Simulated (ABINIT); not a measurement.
# Nb (Im-3m) in ABINIT: further runs, part 2 of 3

ABINIT 10.8.3 (patched build). The steps go on from the part before.

### 3 Band structure, LDA

File run.abi:

```
# Datasets: ground state, then fixed potential
ndtset 2

# Pseudopotentials
pp_dirpath "./"
pseudos "Nb.hgh"

# Structure
acell 5.4462775076 5.4462775076 5.4462775076
rprim
    -0.5773502692     0.5773502692     0.5773502692
     0.5773502692    -0.5773502692     0.5773502692
     0.5773502692     0.5773502692    -0.5773502692
ntypat 1
znucl 41
natom 1
typat 1
xcart
     0.0000000000     0.0000000000     0.0000000000 Angstrom

# Plane-wave basis
ecut 16.0

# Exchange and correlation
ixc 7

# Bands and occupations
occopt 3
tsmear 0.00183747

# SCF cycle
nstep 100

# Output
iomode 3
prtwf 0
prteig 0
prtebands 0
enunit 1
prtden1 1
prtvha1 1
prtvclmb1 1
prtpot1 1
prtelf1 1

# Dataset 1
kptopt1 1
ngkpt1 11 11 11
nshiftk1 1
shiftk1 0.0 0.0 0.0
nband1 7
tolvrs1 1.0e-10

# Dataset 2: bands along G-H-N-G-P-H
iscf2 -2
getden2 1
nband2 11
nbdbuf2 2
tolwfr2 1.0e-12
kptopt2 -5
ndivsm2 5
prteig2 1
kptbounds2
     0.0000000000     0.0000000000     0.0000000000
     0.5000000000    -0.5000000000     0.5000000000
     0.0000000000     0.0000000000     0.5000000000
     0.0000000000     0.0000000000     0.0000000000
     0.2500000000     0.2500000000     0.2500000000
     0.5000000000    -0.5000000000     0.5000000000
```

Potentials or basis: HGH LDA.

On the command line:

```bash
> abinit run.abi > log 2>&1
```

run.abo:

```text
.Version 10.8.3 of ABINIT
 DATASET    1 : space group Im -3 m (#229); Bravais cI (body-center cubic)
================================================================================
 Values of the parameters that define the memory need for DATASET  1.
     intxc =       0    ionmov =       0      iscf =       7    lmnmax =       6
     lnmax =       6     mgfft =      20  mpssoang =       3    mqgrid =    3001
     natom =       1  nloc_mem =       1    nspden =       1   nspinor =       1
    nsppol =       1      nsym =      48    n1xccc =       0    ntypat =       1
    occopt =       3   xclevel =       1
       mpw =         392          nfft =        8000          nkpt =          56
================================================================================
================================================================================

 DATASET    2 : space group Im -3 m (#229); Bravais cI (body-center cubic)
================================================================================
 Values of the parameters that define the memory need for DATASET  2.
     intxc =       0    ionmov =       0      iscf =      -2    lmnmax =       6
     lnmax =       6     mgfft =      20  mpssoang =       3    mqgrid =    3001
     natom =       1  nloc_mem =       1    nspden =       1   nspinor =       1
    nsppol =       1      nsym =      48    n1xccc =       0    ntypat =       1
    occopt =       3   xclevel =       1
       mpw =         394          nfft =        8000          nkpt =          30
================================================================================
================================================================================

--------------------------------------------------------------------------------
------------- Echo of variables that govern the present computation ------------
--------------------------------------------------------------------------------
 -outvars: echo values of preprocessed input variables --------
            acell      5.4462775076E+00  5.4462775076E+00  5.4462775076E+00 Bohr
              amu      9.29063800E+01
             ecut      1.60000000E+01 Hartree
           enunit           1
           getden1          0
           getden2          1
             iscf1          7
             iscf2         -2
                       outvar_i_n : Printing only first  50 k-points.
              ixc           7
           jdtset        1    2
                       outvar_i_n : Printing only first  50 k-points.
           kptopt1          1
           kptopt2         -5
         kptrlatt       11    0    0      0   11    0      0    0   11
          kptrlen1     5.99090526E+01
          kptrlen2     3.00000000E+01
            natom           1
            nband1          7
            nband2         11
           nbdbuf1          0
           nbdbuf2          2
           ndtset           2
           ndivsm1          0
           ndivsm2          5
            ngfft          20      20      20
             nkpt1         56
             nkpt2         30
            nstep         100
             nsym          48
           ntypat           1
                       prtocc : prtvol=0, do not print more k-points.
           occopt           3
        prtebands           0
           prteig1          0
           prteig2          1
           prtelf1          1
           prtelf2          0
           prtpot1          1
           prtpot2          0
         prtvclmb1          1
         prtvclmb2          0
           prtvha1          1
           prtvha2          0
            prtwf           0
            rprim     -5.7735026920E-01  5.7735026920E-01  5.7735026920E-01
                       5.7735026920E-01 -5.7735026920E-01  5.7735026920E-01
                       5.7735026920E-01  5.7735026920E-01 -5.7735026920E-01
           shiftk1     0.00000000E+00  0.00000000E+00  0.00000000E+00
[... 342 lines left out ...]
  1.16E-13  2.46E-13  5.36E-13  8.51E-13  6.60E-13  7.99E-13  2.81E-13  8.59E-14
  4.94E-13  6.14E-13  8.12E-13
 -2.7473E-02 -2.7473E-02  9.2338E-02  2.2140E-01  2.2140E-01  4.5442E-01
  4.5442E-01  4.6006E-01  8.1103E-01  8.6282E-01  8.6282E-01
 Non-SCF case, kpt   29 (  0.45833 -0.37500  0.45833), residuals and eigenvalues=
  4.20E-14  6.33E-13  8.87E-13  1.26E-13  4.58E-13  6.96E-14  2.60E-13  5.68E-14
  4.83E-13  1.65E-09  1.46E-08
 -5.5386E-02 -5.5386E-02  1.9527E-01  2.5059E-01  2.5059E-01  4.1895E-01
  4.1895E-01  4.3731E-01  7.4840E-01  8.9110E-01  8.9110E-01
 Non-SCF case, kpt   30 (  0.50000 -0.50000  0.50000), residuals and eigenvalues=
  2.95E-13  1.19E-14  5.78E-13  5.88E-14  6.68E-13  7.57E-13  6.80E-13  9.89E-14
  9.44E-13  5.59E-10  2.55E-08
 -6.5742E-02 -6.5742E-02  2.6773E-01  2.6773E-01  2.6773E-01  3.9806E-01
  3.9806E-01  3.9806E-01  7.1482E-01  9.0693E-01  9.0693E-01

--- !ResultsGS
iteration_state: {dtset: 2, }
comment   : Summary of ground state results
lattice_vectors:
- [ -3.1444098,   3.1444098,   3.1444098, ]
- [  3.1444098,  -3.1444098,   3.1444098, ]
- [  3.1444098,   3.1444098,  -3.1444098, ]
lattice_lengths: [   5.44628,    5.44628,    5.44628, ]
lattice_angles: [109.471, 109.471, 109.471, ] # degrees, (23, 13, 12)
lattice_volume:   1.2435905E+02
convergence: {deltae:  0.000E+00, res2:  0.000E+00, residm:  9.979E-13, diffor:  0.000E+00, }
etotal    :  -5.20633068E+00
entropy   :   0.00000000E+00
fermie    :   6.04176312E-02
cartesian_stress_tensor: null
pressure_GPa: null
xred      :
- [  0.0000E+00,   0.0000E+00,   0.0000E+00, Nb]
cartesian_forces: null
force_length_stats: {min: null, max: null, mean: null, }
...

 Integrated electronic density in atomic spheres:
 ------------------------------------------------
 Atom  Sphere_radius  Integrated_density
    1        2.00000          1.93563108
================================================================================

 ----iterations are completed or convergence reached----

 Mean square residual over all n,k,spin=   39.649E-14; max=  99.793E-14
 reduced coordinates (array xred) for    1 atoms
       0.000000000000      0.000000000000      0.000000000000

 cartesian coordinates (angstrom) at end:
    1      0.00000000000000     0.00000000000000     0.00000000000000
 length scales=  5.446277507600  5.446277507600  5.446277507600 bohr
              =  2.882045939320  2.882045939320  2.882045939320 angstroms
 Eigenvalues (   eV  ) for nkpt=  30  k points:
 kpt#   1, nband= 11, wtk=  1.00000, kpt=  0.0000  0.0000  0.0000 (reduced coord)
  -4.30449    1.97138    1.97138    1.97138    5.02667    5.02667   18.58068   18.58068
  18.58068   26.98706   26.98706
 kpt#   2, nband= 11, wtk=  1.00000, kpt=  0.0714 -0.0714  0.0714 (reduced coord)
  -3.90738    1.94982    1.94982    2.17144    4.46985    5.23665   19.10981   19.28931
  19.28931   23.64219   26.45799
 kpt#   3, nband= 11, wtk=  1.00000, kpt=  0.1429 -0.1429  0.1429 (reduced coord)
  -2.82905    1.99280    1.99280    2.75572    3.14131    5.75411   19.95709   20.31004
  21.11163   21.11163   25.04515
 kpt#   4, nband= 11, wtk=  1.00000, kpt=  0.2143 -0.2143  0.2143 (reduced coord)
  -1.45355    1.59853    2.31605    2.31605    3.66942    6.24819   17.69041   21.33276
  21.33276   21.62402   25.32580
 kpt#   5, nband= 11, wtk=  1.00000, kpt=  0.2857 -0.2857  0.2857 (reduced coord)
  -0.55959    0.19724    3.08764    3.08764    4.80803    6.72472   17.65489   18.57015
  18.57015   22.81510   28.64882
 kpt#   6, nband= 11, wtk=  1.00000, kpt=  0.3571 -0.3571  0.3571 (reduced coord)
  -0.88469   -0.78443    4.36932    4.36932    5.98647    7.99543   15.41724   15.41724
[... 59 lines left out ...]
  -0.44286    0.82168    0.82168    5.45884    5.45884   12.07506   12.92981   12.92981
  18.97224   24.48230   24.48230
 kpt#  27, nband= 11, wtk=  1.00000, kpt=  0.3750 -0.1250  0.3750 (reduced coord)
   0.19580    0.19580    0.46660    5.49143    5.49143   12.42757   12.88458   12.88458
  21.56938   23.38406   23.38406
 kpt#  28, nband= 11, wtk=  1.00000, kpt=  0.4167 -0.2500  0.4167 (reduced coord)
  -0.74758   -0.74758    2.51264    6.02461    6.02461   12.36535   12.36535   12.51899
  22.06938   23.47846   23.47846
 kpt#  29, nband= 11, wtk=  1.00000, kpt=  0.4583 -0.3750  0.4583 (reduced coord)
  -1.50713   -1.50713    5.31349    6.81884    6.81884   11.40030   11.40030   11.89972
  20.36502   24.24818   24.24818
 kpt#  30, nband= 11, wtk=  1.00000, kpt=  0.5000 -0.5000  0.5000 (reduced coord)
  -1.78893   -1.78893    7.28541    7.28541    7.28541   10.83174   10.83174   10.83174
  19.45124   24.67874   24.67874

== END DATASET(S) ==============================================================
================================================================================

 -outvars: echo values of variables after computation  --------
            acell      5.4462775076E+00  5.4462775076E+00  5.4462775076E+00 Bohr
           etotal1    -5.2063306806E+00
            fcart1    -0.0000000000E+00 -0.0000000000E+00 -0.0000000000E+00
            rprim     -5.7735026920E-01  5.7735026920E-01  5.7735026920E-01
                       5.7735026920E-01 -5.7735026920E-01  5.7735026920E-01
                       5.7735026920E-01  5.7735026920E-01 -5.7735026920E-01
           strten1     4.2499347966E-04  4.2499347966E-04  4.2499347966E-04
                       0.0000000000E+00  0.0000000000E+00  0.0000000000E+00
 Calculation completed.
```

Results:

```
Free energy                                           : -141.6715 eV
Band gap on the k mesh                                : none (metal or under the smearing width)
Valence electrons inside the program's atomic spheres : Nb 1.94 (radii [1.0584] Å)
```

Levels at the corners of the path, in eV from the Fermi level:
| point | band 1 | band 2 | band 3 | band 4 | band 5 | band 6 | band 7 |
| --- | --- | --- | --- | --- | --- | --- | --- |
| Γ | -5.95 | 0.33 | 0.33 | 0.33 | 3.38 | 3.38 | 16.94 |
| H | -3.43 | -3.43 | 5.64 | 5.64 | 5.64 | 9.19 | 9.19 |
| N | -3.57 | -1.61 | 2.25 | 3.34 | 4.08 | 6.45 | 12.19 |
| Γ | -5.95 | 0.33 | 0.33 | 0.33 | 3.38 | 3.38 | 16.94 |
| P | -1.12 | -1.12 | -1.12 | 4.21 | 4.21 | 9.59 | 12.40 |
| H | -3.43 | -3.43 | 5.64 | 5.64 | 5.64 | 9.19 | 9.19 |

Caveat: the cutoff is too short for stress, so the log's stress isn't used; HGH potentials are hard and often keep d shells in the core, so these values are rough.

### 4 Band structure, HCTH407

File run.abi:

```
# Datasets: ground state, then fixed potential
ndtset 2

# Pseudopotentials
pp_dirpath "./"
pseudos "Nb.GGA_PBE-JTH.xml"

# Structure
acell 3*1.0 Angstrom
rprim
    -1.6639500000     1.6639500000     1.6639500000
     1.6639500000    -1.6639500000     1.6639500000
     1.6639500000     1.6639500000    -1.6639500000
ntypat 1
znucl 41
natom 1
typat 1
xcart
     0.0000000000     0.0000000000     0.0000000000

# Plane-wave basis
ecut 15.0
pawecutdg 30.0

# Exchange and correlation
ixc 27

# Bands and occupations
occopt 3
tsmear 0.05 eV

# SCF cycle
nstep 100

# Output
iomode 3
prtwf 0
prteig 0
prtebands 0
prtden1 1

# Dataset 1
kptopt1 1
ngkpt1 11 11 11
nshiftk1 1
shiftk1 0.0 0.0 0.0
nband1 11
tolvrs1 1.0e-9

# Dataset 2: bands along G-H-N-G-P-H
iscf2 -2
getden2 1
nband2 15
nbdbuf2 2
tolwfr2 1.0e-12
kptopt2 -5
ndivsm2 6
prteig2 1
kptbounds2
     0.0000000000     0.0000000000     0.0000000000
     0.5000000000    -0.5000000000     0.5000000000
     0.0000000000     0.0000000000     0.5000000000
     0.0000000000     0.0000000000     0.0000000000
     0.2500000000     0.2500000000     0.2500000000
     0.5000000000    -0.5000000000     0.5000000000
```

Potentials or basis: JTH PAW PBE v2.0.

On the command line:

```bash
> abinit run.abi > log 2>&1
```

It converged, with:

```yaml
Free_energy: -1571.6402 eV
Band_gap_on_the_k_mesh: none (metal or under the smearing width)
Valence_electrons_inside_the_program's_atomic_spheres: Nb 10.13 (radii [1.1753] Å)
```

Levels at the corners of the path, in eV from the Fermi level:
```csv
point,band 4,band 5,band 6,band 7,band 8,band 9
Γ,-30.13,-5.89,0.49,0.49,0.49,3.14
H,-30.94,-3.63,-3.63,5.34,5.34,5.34
N,-30.14,-3.57,-1.46,1.94,3.24,3.87
Γ,-30.13,-5.89,0.49,0.49,0.49,3.14
P,-30.73,-1.09,-1.09,-1.09,4.00,4.00
H,-30.94,-3.63,-3.63,5.34,5.34,5.34
```

Caveat: the cutoff is too short for stress, so the log's stress isn't used; the PAW data sets were made with another functional, which shifts forces and pressure a little.

### 5 Band structure, PBE

run.abi, as its differences from that of step 4:

```diff
@@ -5,10 +5,10 @@
 pp_dirpath "./"
-pseudos "Nb.GGA_PBE-JTH.xml"
+pseudos "Nb_ONCV_PBE-1.2.upf"
 
 # Structure
-acell 3*1.0 Angstrom
+acell 3*1.0
 rprim
-    -1.6639500000     1.6639500000     1.6639500000
-     1.6639500000    -1.6639500000     1.6639500000
-     1.6639500000     1.6639500000    -1.6639500000
+    -3.1444097851     3.1444097851     3.1444097851
+     3.1444097851    -3.1444097851     3.1444097851
+     3.1444097851     3.1444097851    -3.1444097851
 ntypat 1
@@ -17,3 +17,3 @@
 typat 1
-xcart
+xred
      0.0000000000     0.0000000000     0.0000000000
@@ -21,7 +21,6 @@
 # Plane-wave basis
-ecut 15.0
-pawecutdg 30.0
+ecut 41.0
 
 # Exchange and correlation
-ixc 27
+ixc 11
 
@@ -29,3 +28,3 @@
 occopt 3
-tsmear 0.05 eV
+tsmear 0.00183747
 
@@ -47,3 +46,3 @@
 nband1 11
-tolvrs1 1.0e-9
+tolvrs1 1.0e-10
 
@@ -56,3 +55,3 @@
 kptopt2 -5
-ndivsm2 6
+ndivsm2 8
 prteig2 1
```

Potentials or basis: SG15 NC PBE v1.2.

On the command line:

```bash
> abinit run.abi > log 2>&1
```

run.abo:

```text
.Version 10.8.3 of ABINIT
 DATASET    1 : space group Im -3 m (#229); Bravais cI (body-center cubic)
================================================================================
 Values of the parameters that define the memory need for DATASET  1.
     intxc =       0    ionmov =       0      iscf =       7    lmnmax =       6
     lnmax =       6     mgfft =      32  mpssoang =       3    mqgrid =    3001
     natom =       1  nloc_mem =       1    nspden =       1   nspinor =       1
    nsppol =       1      nsym =      48    n1xccc =       0    ntypat =       1
    occopt =       3   xclevel =       2
       mpw =        1573          nfft =       32768          nkpt =          56
================================================================================
================================================================================

 DATASET    2 : space group Im -3 m (#229); Bravais cI (body-center cubic)
================================================================================
 Values of the parameters that define the memory need for DATASET  2.
     intxc =       0    ionmov =       0      iscf =      -2    lmnmax =       6
     lnmax =       6     mgfft =      32  mpssoang =       3    mqgrid =    3001
     natom =       1  nloc_mem =       1    nspden =       1   nspinor =       1
    nsppol =       1      nsym =      48    n1xccc =       0    ntypat =       1
    occopt =       3   xclevel =       2
       mpw =        1576          nfft =       32768          nkpt =          48
================================================================================
================================================================================

--------------------------------------------------------------------------------
------------- Echo of variables that govern the present computation ------------
--------------------------------------------------------------------------------
 -outvars: echo values of preprocessed input variables --------
            acell      1.0000000000E+00  1.0000000000E+00  1.0000000000E+00 Bohr
              amu      9.29063800E+01
             ecut      4.10000000E+01 Hartree
           getden1          0
[... 548 lines left out ...]
       0.000000000000      0.000000000000      0.000000000000

 cartesian coordinates (angstrom) at end:
    1      0.00000000000000     0.00000000000000     0.00000000000000
 length scales=  1.000000000000  1.000000000000  1.000000000000 bohr
              =  0.529177210544  0.529177210544  0.529177210544 angstroms
 Eigenvalues (hartree) for nkpt=  48  k points:
 kpt#   1, nband= 15, wtk=  1.00000, kpt=  0.0000  0.0000  0.0000 (reduced coord)
  -1.50852   -0.60281   -0.60281   -0.60281    0.27471    0.50394    0.50394    0.50394
   0.60803    0.60803    1.01637    1.01637    1.01637    1.39819    1.39819
 kpt#   2, nband= 15, wtk=  1.00000, kpt=  0.0455 -0.0455  0.0455 (reduced coord)
  -1.50819   -0.60421   -0.60343   -0.60343    0.28083    0.50328    0.50328    0.50670
   0.59892    0.61113    1.02469    1.02690    1.02690    1.33131    1.40862
 kpt#   3, nband= 15, wtk=  1.00000, kpt=  0.0909 -0.0909  0.0909 (reduced coord)
  -1.50725   -0.60811   -0.60524   -0.60524    0.29839    0.50218    0.50218    0.51491
   0.57467    0.61986    1.04633    1.05701    1.05701    1.23116    1.44048
 kpt#   4, nband= 15, wtk=  1.00000, kpt=  0.1364 -0.1364  0.1364 (reduced coord)
  -1.50579   -0.61365   -0.60812   -0.60812    0.32504    0.50273    0.50273    0.52832
   0.54163    0.63233    1.07465    1.10203    1.10203    1.13963    1.42446
 kpt#   5, nband= 15, wtk=  1.00000, kpt=  0.1818 -0.1818  0.1818 (reduced coord)
  -1.50396   -0.61975   -0.61187   -0.61187    0.35667    0.50547    0.50725    0.50725
   0.54650    0.64510    1.06954    1.10440    1.15045    1.15045    1.36923
 kpt#   6, nband= 15, wtk=  1.00000, kpt=  0.2273 -0.2273  0.2273 (reduced coord)
  -1.50196   -0.62538   -0.61618   -0.61618    0.38688    0.47004    0.51758    0.51758
[... 113 lines left out ...]
  -1.49715   -0.63623   -0.63623   -0.61694    0.41194    0.41194    0.48543    0.63636
   0.63636    0.87246    0.88550    0.88550    1.18264    1.18264    1.26826
 kpt#  45, nband= 15, wtk=  1.00000, kpt=  0.4250 -0.2750  0.4250 (reduced coord)
  -1.49616   -0.63581   -0.63581   -0.62326    0.39070    0.39070    0.53811    0.65107
   0.65107    0.86911    0.86911    0.87196    1.19307    1.19307    1.26395
 kpt#  46, nband= 15, wtk=  1.00000, kpt=  0.4500 -0.3500  0.4500 (reduced coord)
  -1.49528   -0.63526   -0.63526   -0.62911    0.37337    0.37337    0.59911    0.66826
   0.66826    0.84692    0.84692    0.86120    1.21066    1.21066    1.21760
 kpt#  47, nband= 15, wtk=  1.00000, kpt=  0.4750 -0.4250  0.4750 (reduced coord)
  -1.49468   -0.63482   -0.63482   -0.63320    0.36217    0.36217    0.65907    0.68375
   0.68375    0.82679    0.82679    0.83704    1.17429    1.22600    1.22601
 kpt#  48, nband= 15, wtk=  1.00000, kpt=  0.5000 -0.5000  0.5000 (reduced coord)
  -1.49447   -0.63466   -0.63466   -0.63466    0.35830    0.35830    0.69050    0.69050
   0.69050    0.81822    0.81822    0.81822    1.15832    1.23201    1.23201

== END DATASET(S) ==============================================================
================================================================================

 -outvars: echo values of variables after computation  --------
            acell      1.0000000000E+00  1.0000000000E+00  1.0000000000E+00 Bohr
           etotal1    -5.7069724843E+01
            fcart1    -0.0000000000E+00 -0.0000000000E+00 -0.0000000000E+00
            rprim     -3.1444097851E+00  3.1444097851E+00  3.1444097851E+00
                       3.1444097851E+00 -3.1444097851E+00  3.1444097851E+00
                       3.1444097851E+00  3.1444097851E+00 -3.1444097851E+00
           strten1     7.3374910242E-05  7.3374910242E-05  7.3374910242E-05
                       0.0000000000E+00  0.0000000000E+00  0.0000000000E+00
 Calculation completed.
```

What came out:

- Free energy: -1552.9463 eV
- Pressure: -2.2 GPa
- Band gap on the k mesh: none (metal or under the smearing width)
- Valence electrons inside the program's atomic spheres: Nb 9.42 (radii [1.0584] Å)

Levels at the corners of the path, in eV from the Fermi level:
| point | band 2 | band 3 | band 4 | band 5 | band 6 | band 7 | band 8 | band 9 | band 10 | band 11 |
| --- | --- | --- | --- | --- | --- | --- | --- | --- | --- | --- |
| Γ | -29.72 | -29.72 | -29.72 | -5.84 | 0.40 | 0.40 | 0.40 | 3.23 | 3.23 | 14.34 |
| H | -30.58 | -30.58 | -30.58 | -3.56 | -3.56 | 5.48 | 5.48 | 5.48 | 8.95 | 8.95 |
| N | -30.98 | -30.12 | -29.73 | -3.59 | -1.56 | 2.22 | 3.25 | 3.91 | 6.22 | 11.68 |
| Γ | -29.72 | -29.72 | -29.72 | -5.84 | 0.40 | 0.40 | 0.40 | 3.23 | 3.23 | 14.34 |
| P | -30.36 | -30.36 | -30.36 | -1.05 | -1.05 | -1.05 | 4.04 | 4.04 | 9.29 | 11.72 |
| H | -30.58 | -30.58 | -30.58 | -3.56 | -3.56 | 5.48 | 5.48 | 5.48 | 8.95 | 8.95 |

[end of part 2 of 3]
